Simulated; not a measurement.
# Compressing HfTiMo4: a fit and a missing row

HfTiMo4, F-43m, a = 7.494 Å. The structure is a Materials Project entry; whether it is the stable form wasn't checked. The program: PBE, PAW, 420 eV, Γ-centred 8×8×8 mesh on 6 atoms, Gaussian smearing 0.10 eV; no spin polarisation. Shape and atoms are relaxed at each volume; pressure is positive in compression.

| V (Å³/atom) | P (GPa) |
| --- | --- |
| 15.429 | ? |
| 15.955 | 22.23 |
| 16.481 | 13.66 |
| 17.007 | 6.30 |
| 17.533 | -0.03 |
| 18.059 | -5.47 |
| 18.585 | -10.13 |
| 19.286 | -15.32 |

Q: Take V0 = 17.533 Å³/atom, count pressures from its P0 = -0.03 GPa, fit the third-order Birch–Murnaghan form to the other rows, and predict the missing pressure.

A: With the Eulerian strain f = ½[(V0/V)^(2/3) − 1] and y = (P − P0)/[3f(1 + 2f)^(5/2)], the form is the line y = B0 + 1.5 B0 (B0′ − 4) f. Rows (f, y): 0.03245, 195.4; 0.02106, 195.4; 0.01026, 195.5; -0.00976, 195.2; -0.01905, 194.8; -0.03078, 194.1. Means f = 0.0006967, y = 195.07; Σ(Δf)² = 0.003004, ΣΔfΔy = 0.05582; the slope is their ratio. y = 195.1 + 18.58 f GPa, so B0 = 195.1 GPa and B0′ = 4 + 2 × (18.58)/(3 × 195.1) = 4.06. At V = 15.429, f = 0.04448, y = 195.93 and P = 32.32 GPa. The run gave 32.24 GPa, so the fit is 0.08 GPa too high, a small miss on the scale of the series.

Spin–orbit coupling is left out, which can shift energies with elements as heavy as these.

Cost: 8 runs of about 5.5 core-minutes in all, on Arm Neoverse V1 (shared hosts).